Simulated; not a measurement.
# BaTiO3 (P4mm): a series of runs

One crystal, BaTiO3, is run at these levels: PBE; tasks: band structure.

Everything below comes from runs of the program. Logs are shortened: lines on timing, memory, paths and dates and some standing lists are left out, and cuts for length are marked.

**1. The crystal as given**

It takes space group P4mm (No. 99, tetragonal). The conventional cell has a = 4.000 Å, b = 4.000 Å, c = 4.018 Å, α = 90.00°, β = 90.00°, γ = 90.00°. Ba (site symmetry 4mm) is surrounded by 12 O at 2.79 to 2.88 Å. Ti (site symmetry 4mm) is surrounded by 6 O at 1.89 to 2.13 Å. Around O (site symmetry 2mm) lie 2 Ti at 2.00 Å. O (site symmetry 4mm) has 2 Ti at 1.89 to 2.13 Å as nearest neighbours.

**2. Band structure, PBE**

input.yaml

```yaml
crystal:
  lattice:
    - [3.9998, 0.0, 0.0]
    - [0.0, 3.9998, 0.0]
    - [0.0, 0.0, 4.018]
  atoms:
    - { symbol: Ba, position: [0.0, 0.0, 0.0] }
    - { symbol: Ti, position: [0.5, 0.5, 0.49] }
    - { symbol: O, position: [0.0, 0.5, 0.517] }
    - { symbol: O, position: [0.5, 0.0, 0.517] }
    - { symbol: O, position: [0.5, 0.5, 0.019] }
hamiltonian:
  xc: pbe
  pseudopotentials: { kind: paw }
kpoints:
  mp_grid: { grid: [7, 7, 7] }
  band_path:
    path:
      - [[0.0, 0.0, 0.0], [0.0, 0.5, 0.0], [0.5, 0.5, 0.0], [0.0, 0.0, 0.0], [0.0, 0.0, 0.5], [0.0, 0.5, 0.5], [0.5, 0.5, 0.5], [0.0, 0.0, 0.5]]
      - [[0.0, 0.5, 0.0], [0.0, 0.5, 0.5]]
      - [[0.5, 0.5, 0.0], [0.5, 0.5, 0.5]]
    npoints: 14
scf:
  occupations: { method: fermi_dirac, width: 0.05 }
  n_extra_bands: 12
output:
  forces: true
  stress: true
  eigenvalues: true
  fatbands: true
  write_density: true
  write_potential: true
  elf: true
  volumetric_format: npy
```

Potentials or basis: built-in PAW.

Launch:

```bash
dft run input.yaml --threads 2 --pin off --max-ram 5632MiB --backend cpu --events-out ev --progress --plain --runs-dir out
```

Output:

```text
Warning: RAYON_NUM_THREADS=2 ignored (pool sized by the plan → 2); use --threads N
scf.n_extra_bands = 12 over 20 filled bands (N_el = 40.0): the run solves 32 bands
Engine: dft, aarch64-unknown-linux-gnu
Pseudopotentials: kind: paw
Pseudopotential: Ba, paw, valence charge 10, recommended cutoff 420 eV (normal), Ba.paw
Pseudopotential: Ti, paw, valence charge 12, recommended cutoff 420 eV (normal), Ti.paw
Pseudopotential: O, paw, valence charge 6, recommended cutoff 420 eV (normal), O.paw
Functional definition: PBE
  parameter kappa = 0.804
  parameter beta = 0.06672455060314922
  exchange = pbe_x(kappa = kappa, mu = beta*pi^2/3)
  correlation = pbe_c(beta = beta)
Crystal: 5 atoms, lattice volume = 64.282 Å³
Basis set: ecut = 420 eV, 1237 PW (Γ), exchange–correlation on 54×54×54 points (8 copies of the dense FFT grid, shifted against one another)
Bands: 32, of which v1, the nominal top of the filled ones, is band 20 counted from 1 (19 counted from 0)
Symmetry: 8 space group operations
Space group: P4mm (ITA 99), of the structure as read, at distance tolerance 4.0e-5 Å
k-points: 40 of 343 (time reversal used)
Non-local potential: Ba, projectors of the file, l = 0: 3, l = 1: 2, l = 2: 2, l = 3: 2
Non-local potential: Ti, projectors of the file, l = 0: 3, l = 1: 2, l = 2: 3, l = 3: 1
Non-local potential: O, projectors of the file, l = 0: 2, l = 1: 2, l = 2: 1
PAW form: soft (Blöchl's): semilocal exchange-correlation on the pseudo side does not see the compensation charge
PAW one-centre angular grid: Ba, 194 points (default); XC on 64 Gauss nodes
PAW one-centre angular grid: Ti, 590 points (default); XC on 64 Gauss nodes
PAW one-centre angular grid: O, 110 points (default); XC on 64 Gauss nodes
Initial density: superposition of atomic densities (neutral atoms: chi_scale 0, normalization atom), corrected by the library's trained network
Initial wavefunctions: pseudopotential atomic-orbital guess
Functional: x = pbe(κ = 0.804, μ = 0.2195149727645171), c = pbe(β = 0.06672455060314922)
SCF iter   1: F=—  HF=-10159.577897 eV  |F-HF|=—  |Δ(HF+E_count)|=         —  Δρ=1.66e-3  dr2=1.19e-3  ethr=1.77e-3  ⟨swp⟩=6.5  Hψ=6704  notcnv=0  defer=44
preconditioner: auto → Resta (q_TF=auto, 2.521 Å⁻¹)  ε∞=4.2  [insulator: Δε(μ)=1.913 eV  Ē_g=14.662 eV  σ=0.050 eV  W_gap=1.00  n_scr=18 (ndim 8)  ℏωp=26.2 eV  f_vac=0.000  D(μ)=0.00/eV (n_scr^D=0)  ε∞_Penn≈4.2]
SCF iter   2: F=—  HF=-10159.578381 eV  |F-HF|=—  |Δ(HF+E_count)|=   4.84e-4  Δρ=8.74e-4  dr2=3.41e-4  ethr=2.98e-6  ⟨swp⟩=2.1  Hψ=2275  notcnv=0  defer=112
SCF iter   3: F=—  HF=-10159.578495 eV  |F-HF|=—  |Δ(HF+E_count)|=   1.14e-4  Δρ=2.76e-4  dr2=4.24e-5  ethr=8.52e-7  ⟨swp⟩=2.9  Hψ=1687  notcnv=0  defer=112
SCF iter   4: F=—  HF=-10159.577784 eV  |F-HF|=—  |Δ(HF+E_count)|=   7.11e-4  Δρ=8.96e-5  dr2=5.17e-6  ethr=1.06e-7  ⟨swp⟩=2.1  Hψ=1631  notcnv=0  defer=112
SCF iter   5: F=—  HF=-10159.577783 eV  |F-HF|=—  |Δ(HF+E_count)|=   9.05e-7  Δρ=1.74e-5  dr2=1.45e-7  ethr=1.29e-8  ⟨swp⟩=2.2  Hψ=1596  notcnv=0  defer=112
SCF iter   6: F=-10159.577783 eV  HF=-10159.577784 eV  |F-HF|=1.25e-8  |Δ(HF+E_count)|=   3.58e-8  Δρ=4.31e-6  dr2=2.02e-8  ethr=2.50e-10  ⟨swp⟩=15.1  Hψ=9848  notcnv=0
SCF 1 converged in 6 iterations: F = -10159.577783 eV  dr2 = 2.02e-8
NSCF: frozen V_eff on 129 k-points
SCF converged after 6 iterations
Free energy (F): -10159.577783 eV
Harris-Foulkes:  -10159.577784 eV  (|F-HF|=1.25e-8)
Internal energy: -10159.577783 eV  (E = F + TS)
E sigma→0 (E₀):  -10159.577783 eV
Fermi energy:    11.234105 eV
--- Per-component energies (eV) ---
  E_band       = -141.293242
  E_kinetic    = 970.191395
  E_local      = -2101.877926  (includes V_loc(G=0)·N_el)
  E_nonlocal   = 203.561092
  E_hartree    = 821.013146
  E_xc         = -491.545613
  E_vxc        = -546.243337  (∫ρ·V_xc dr)
  E_paw        = -6744.549354  (= ΣΔE_a)
  E_vpaw       = -308.952664  (= ΣTr[D̂ρ^β])
  E_aug_tail   = 0.007416  (compensation charges beyond the density's cutoff)
  E_ewald      = -2816.377938
  E_smearing   = -0.000000  (= −TS)
  E_closure    = 0.000000  (closes the sum)
  Σ components = -10159.577783   (vs F -10159.577783, Δ=0.00e0)
--- Forces (eV/Å), atoms counted from 1 ---
  atom   1  Ba     0.00000000     0.00000000     0.04208744
  atom   2  Ti    -0.00000000     0.00000000    -0.14841216
  atom   3  O     -0.00000000    -0.00000000    -0.10218417
  atom   4  O     -0.00000000     0.00000000    -0.10218417
  atom   5  O      0.00000000     0.00000000     0.31068670
  max |Σ_I F_I| component: 6.36e-6 eV/Å
--- Stress (GPa, compression-positive) ---
        2.134369       0.000000       0.000000
        0.000000       2.134369       0.000000
        0.000000       0.000000       3.015032
  P = ⅓ Tr σ = 2.4279 GPa (24.279 kbar)
--- Band table (eV; the first three rows and the last of 40) ---
  k-point 0: bands = ["-46.2074", "-22.4594", "-22.4289", "-22.4289", "-14.3771", "-6.5688", "-5.9271", "-5.8692", "0.4303", "0.4303", "0.4323", "8.0017", "8.0140", "8.0140", "9.0601", "9.0601", "9.1492", "10.0356", "10.0502", "10.0502", "12.1382", "12.3491", "12.3491", "14.3309", "14.4271", "15.4077", "15.4734", "17.6870", "18.9168", "18.9168", "18.9290", "21.4123"]
  k-point 1: bands = ["-46.2072", "-22.4688", "-22.4286", "-22.4286", "-14.3554", "-6.5728", "-5.9195", "-5.8633", "0.4600", "0.4600", "0.5130", "7.6627", "7.9562", "7.9562", "8.8583", "8.8583", "8.9891", "9.6051", "9.9609", "9.9609", "12.1614", "12.6824", "12.6824", "14.3301", "14.9232", "15.7635", "15.8408", "18.1725", "18.8651", "19.1278", "19.1278", "21.4095"]
  k-point 2: bands = ["-46.2069", "-22.4899", "-22.4277", "-22.4277", "-14.3059", "-6.6508", "-5.8499", "-5.8204", "0.5287", "0.5287", "0.6923", "6.9293", "7.7766", "7.7766", "8.5486", "8.5486", "8.6694", "8.9003", "9.7821", "9.7821", "12.2147", "13.3417", "13.3417", "14.3301", "15.7577", "16.5819", "16.7758", "18.7213", "19.4287", "19.5953", "19.5953", "21.2935"]
  k-point 39: bands = ["-46.2050", "-22.5009", "-22.4727", "-22.4726", "-14.1229", "-5.7942", "-5.6964", "-5.6626", "-0.2199", "-0.2100", "-0.0997", "5.9662", "6.5809", "6.6056", "7.7365", "7.9105", "7.9292", "10.0865", "10.1149", "10.2074", "14.4090", "14.4173", "14.4276", "17.0731", "17.2971", "17.4317", "17.8834", "18.0854", "20.1935", "20.2150", "20.9986", "21.2995"]
```

bands.tsv:

```text
[... 149 lines left out ...]
7.653093	-57.438958	-33.736535	-33.709028	-33.709028	-25.347690	-16.971372	-16.880211	-16.880211	-11.514060	-11.514060	-11.487981	-5.375617	-4.717737	-4.700435	-3.312837	-3.312837	-3.302131	-1.030342	-1.030342	-0.932564	3.264816	3.264816	3.273210	5.708144	5.906325	5.906325	6.741639	6.912013	9.292118	9.459564	9.818893	9.818893
7.708941	-57.438950	-33.737138	-33.708997	-33.708997	-25.346873	-16.964119	-16.877961	-16.877961	-11.521952	-11.521952	-11.499069	-5.385880	-4.730965	-4.700351	-3.312061	-3.312061	-3.284039	-1.015750	-1.015750	-0.932071	3.274267	3.274267	3.276211	5.708498	5.875247	5.875247	6.741533	6.932330	9.400436	9.453900	9.825652	9.825652
```

It took 18 s on 2 threads of Arm Neoverse V2, shared host; peak memory 0.43 GiB.

What came out:

* Free energy: -10159.5778 eV
* Pressure: 2.4 GPa
* Largest force: 0.311 eV/Å
* Band gap on the k mesh: 1.93 eV, indirect (least direct gap 2.09 eV)
* Band gap along the path: 1.84 eV, indirect (least direct gap 2.09 eV)

Forces in eV/Å, atoms in the order of the input:
```
Ba   0.000  0.000  0.042
Ti   0.000  0.000 -0.148
O    0.000  0.000 -0.102
O    0.000  0.000 -0.102
O    0.000  0.000  0.311
```

Levels at the corners of the path, in eV from the valence-band top:
```
point  band 17  band 18  band 19  band 20  band 21  band 22  band 23  band 24
    Γ    -1.15    -0.27    -0.25    -0.25     1.84     2.05     2.05     4.03
    X    -1.81    -1.70    -0.90    -0.80     2.16     3.53     3.57     4.09
    M    -1.73    -0.93    -0.93    -0.05     3.59     3.59     3.99     4.75
    Γ    -1.15    -0.27    -0.25    -0.25     1.84     2.05     2.05     4.03
    Z    -1.90    -1.89    -0.66    -0.66     1.96     3.59     3.59     4.03
    R    -1.69    -0.87    -0.85    -0.13     3.56     3.61     3.97     4.87
    A    -2.35    -0.08    -0.08     0.00     4.21     4.21     4.21     6.64
    Z    -1.90    -1.89    -0.66    -0.66     1.96     3.59     3.59     4.03
    X    -1.81    -1.70    -0.90    -0.80     2.16     3.53     3.57     4.09
    R    -1.69    -0.87    -0.85    -0.13     3.56     3.61     3.97     4.87
    M    -1.73    -0.93    -0.93    -0.05     3.59     3.59     3.99     4.75
    A    -2.35    -0.08    -0.08     0.00     4.21     4.21     4.21     6.64
```

Caveat: the k mesh misses the band edges, so the gap on the mesh is wider than the one along the path; the pressure holds a Pulay correction of +0.5 GPa for the finite cutoff; spin-orbit coupling is left out, which moves the levels of the heavy elements.

**3. Band structure, PBE, spin-orbit coupling, no magnetisation**

input.yaml: that of step 2 with these lines changed.

```diff
@@ -13,3 +13,6 @@
   xc: pbe
-  pseudopotentials: { kind: paw }
+  pseudopotentials: { kind: paw_fr }
+magnetization:
+  noncollinear: true
+  spin_orbit: true
 kpoints:
@@ -29,6 +32,2 @@
   eigenvalues: true
-  fatbands: true
-  write_density: true
-  write_potential: true
-  elf: true
-  volumetric_format: npy
+  fatbands: false
```

Potentials or basis: built-in PAW.

Launch:

```bash
dft run input.yaml --threads 2 --pin off --max-ram 5632MiB --backend cpu --events-out ev --progress --plain --runs-dir out
```

Run time: 60 s. Hardware: 2 threads of Arm Neoverse V2, shared host; peak memory 0.73 GiB.

The run converged. Its results:

| Quantity | Value |
| --- | --- |
| Free energy | -10164.4123 eV |
| Pressure | 2.4 GPa |
| Largest force | 0.310 eV/Å |
| Band gap on the k mesh | 1.93 eV, indirect (least direct gap 2.04 eV) |
| Band gap along the path | 1.84 eV, indirect (least direct gap 2.04 eV) |

Forces in eV/Å, atoms in the order of the input:
```
Ba   0.000  0.000  0.042
Ti   0.000  0.000 -0.148
O    0.000  0.000 -0.102
O    0.000  0.000 -0.102
O    0.000  0.000  0.310
```

Stress tensor (GPa, compression positive):
```
2.13 0.00 0.00
0.00 2.13 0.00
0.00 0.00 3.02
```

Levels at the corners of the path, in eV from the valence-band top:
```csv
point,band 36,band 37,band 38,band 39,band 40,band 41,band 42,band 43,band 44,band 45
Γ,-0.34,-0.21,-0.21,-0.21,-0.21,1.84,1.84,2.04,2.04,2.06
X,-1.68,-0.91,-0.91,-0.80,-0.80,2.16,2.16,3.53,3.53,3.57
M,-1.00,-0.86,-0.86,-0.05,-0.05,3.58,3.58,3.60,3.60,3.99
Γ,-0.34,-0.21,-0.21,-0.21,-0.21,1.84,1.84,2.04,2.04,2.06
Z,-1.86,-0.68,-0.68,-0.65,-0.65,1.96,1.96,3.58,3.58,3.60
R,-0.93,-0.79,-0.79,-0.13,-0.13,3.56,3.56,3.61,3.61,3.97
A,-0.09,-0.08,-0.08,0.00,0.00,4.20,4.20,4.20,4.20,4.22
Z,-1.86,-0.68,-0.68,-0.65,-0.65,1.96,1.96,3.58,3.58,3.60
X,-1.68,-0.91,-0.91,-0.80,-0.80,2.16,2.16,3.53,3.53,3.57
R,-0.93,-0.79,-0.79,-0.13,-0.13,3.56,3.56,3.61,3.61,3.97
M,-1.00,-0.86,-0.86,-0.05,-0.05,3.58,3.58,3.60,3.60,3.99
A,-0.09,-0.08,-0.08,0.00,0.00,4.20,4.20,4.20,4.20,4.22
```

Caveat: the k mesh misses the band edges, so the gap on the mesh is wider than the one along the path; the pressure holds a Pulay correction of +0.5 GPa for the finite cutoff.
